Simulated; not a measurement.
Relaxed bulk InGaAs$_{2}$:

Space group P-4m2 (No. 115). a = 4.144 Å, b = 4.144 Å, c = 5.904 Å, α = 90.00°, β = 90.00°, γ = 90.00°
```csv
atom,site,symmetry,x,y,z
In,1d,-4m2,0.0000,0.0000,0.5000
Ga,1b,-4m2,0.5000,0.5000,0.0000
As,2g,2mm.,0.5000,0.0000,0.7697
```

Miller indices refer to the conventional cell of P-4m2 (No. 115), a = 4.144 Å, b = 4.144 Å, c = 5.904 Å, α = 90.00°, β = 90.00°, γ = 90.00°.

Consider the (001) slab of 8 planes, 10.4 Å thick with 15 Å of vacuum as cut; outer planes As (top) and Ga (bottom), all atoms relaxed.

The calculation used an electronic-structure code, DFT PBEsol, scalar-relativistic, plane waves, PAW. Settings: cutoff 420 eV, Γ-centred mesh 8×8×1 on the computed 8-atom cell, Gaussian smearing of 0.10 eV; no spin polarisation. The cell repeats along c with a dipole correction in the vacuum.

Question: Give the surface energy (mean of both faces).

Answer: 1.62 J/m².

Question: Estimate the work function.

Answer: 5.83 eV (top), 4.53 eV (bottom).

Question: Estimate the dipole of the slab along +c, per cell.

Answer: -0.12 e·Å.

Question: The top two planes lie 1.592 Å apart in the bulk. How does relaxation change this?

Answer: The spacing becomes 1.612 Å (+1.2 %).

Wall time of the runs, where recorded: PBEsol single point (2 runs, 4 to 8 atoms), 12 to 98 s each; PBEsol cell relaxation (4 atoms), 3.7 min; PBEsol relaxation (8 atoms), 4 min. They ran on one thread of various AMD EPYC, Arm Neoverse and Intel Xeon processors. The times give a sense of scale, and aren't a controlled comparison. The hosts were shared, and the program was a development build.
